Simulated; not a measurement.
Runs of the program on IrO2. Symmetry: Pa-3, No. 205, cubic system. Conventional cell: a = 4.903 Å, b = 4.903 Å, c = 4.903 Å, α = 90.00°, β = 90.00°, γ = 90.00°. Around Ir (site symmetry -3) lie 6 O at 2.01 Å. Around O (site symmetry 3) lie 3 Ir at 2.01 Å. Measurements of this composition are mostly on another form, of space group No. 136.

```tsv
task	level	cell	k mesh	cutoff (eV)	smearing	target pressure (GPa)	points for each segment of the path	gap on the mesh (eV)	pressure (GPa)	largest force (eV/Å)
relaxation of cell and atoms	LDA	relaxed to 10 GPa	5 × 5 × 5	420	fermi-dirac 0.05 eV	10	-	none	10.0	-
band structure	r2SCAN	as given	6 × 6 × 6	500	fermi-dirac 0.05 eV	-	10	none	(a)	0.08
single point	PBE	as given	6 × 6 × 6	420	gaussian 0.013 eV	-	-	none	2.8	0.03
single point	PBE	as given	6 × 6 × 6	420	gaussian 0.014 eV	-	-	none	2.8	0.03
```

Alike in all rows: potentials or basis built-in PAW; no spin polarisation.

Q: Estimate the missing entries.

A: (a) -4.6.

Caveats: the PAW data sets come from PBE, with cores solved anew for the run's functional, which leaves a small shift of forces and pressure (some runs); the plane-wave basis is chosen anew once the cell has moved, so the energies of steps on either side of that aren't comparable (some runs); spin-orbit coupling is left out, which moves the levels of the heavy elements (some runs).

A k mesh can miss the band edges, and the runs leave out spin-orbit coupling on Ir.

A gap of «none» marks a metal or a gap under the smearing width.

Wall-clock times with 12 atoms in the input: PBE single point (2 runs), 3.8 to 3.9 s each; LDA cell relaxation, 9.9 s; r2SCAN band structure, 21 s. They ran on 4 threads of Arm Neoverse V2. Launch command: `dft run input.yaml --threads 4 --pin off --max-ram 11264MiB --backend cpu --events-out ev --progress --plain --runs-dir out`. The times give a sense of scale, and aren't a controlled comparison. The hosts were shared with other jobs. The program was a development build.
